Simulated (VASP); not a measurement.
Crystal: BaHCl.

```
Ba H Cl
1.0
     4.42747    0.00000    0.00000
     0.00000    4.42747    0.00000
     0.00000    0.00000    7.23382
Ba H Cl
2 2 2
Direct
  0.00000 0.50000 0.21500
  0.50000 0.00000 0.78500
  0.00000 0.00000 0.00000
  0.50000 0.50000 0.00000
  0.00000 0.50000 0.65000
  0.50000 0.00000 0.35000
```

Base run:

| Item | Value |
| --- | --- |
| Program | VASP 6.6.1 |
| Functional | r2SCAN |
| Potentials or basis | VASP PAW PBE potentials, release 64 (Ba_sv, H, Cl) |
| Cutoff | 520 eV |
| k mesh | 4 × 4 × 3 |
| Occupations | fermi-dirac, width 0.1 eV |
| Spin | no spin polarisation |

Its results: band gap on the k mesh 3.90 eV, indirect (least direct gap 3.98 eV); pressure 0.0 GPa; largest force 0.358 eV/Å.

The run is repeated on the same cell with these changes: further incar settings from ALGO = Normal; EDIFF = 1e-07; NBANDS = 27 to ALGO = Normal; EDIFF = 1e-06; NBANDS = 27; dispersion from none to D3(BJ). What comes out?

Band gap on the k mesh 3.90 eV, indirect (least direct gap 3.98 eV); pressure -0.6 GPa; largest force 0.360 eV/Å.

Caveats: the PAW data sets were made with another functional, which shifts forces and pressure a little; spin-orbit coupling is left out, which moves the levels of the heavy elements; an odd mesh through Γ misses points on the zone boundary, where band edges often lie.

Wall time of the runs with 6 atoms in the input: r2SCAN+D3(BJ) single point, 1.9 min; r2SCAN single point, 2.2 min. They ran on one MPI rank of Intel Xeon Platinum 8488C (Sapphire Rapids). Launch command: `mpirun -np 1 vasp_std > vasp.out`. The times give a sense of scale, and aren't a controlled comparison. The hosts were shared with other jobs.
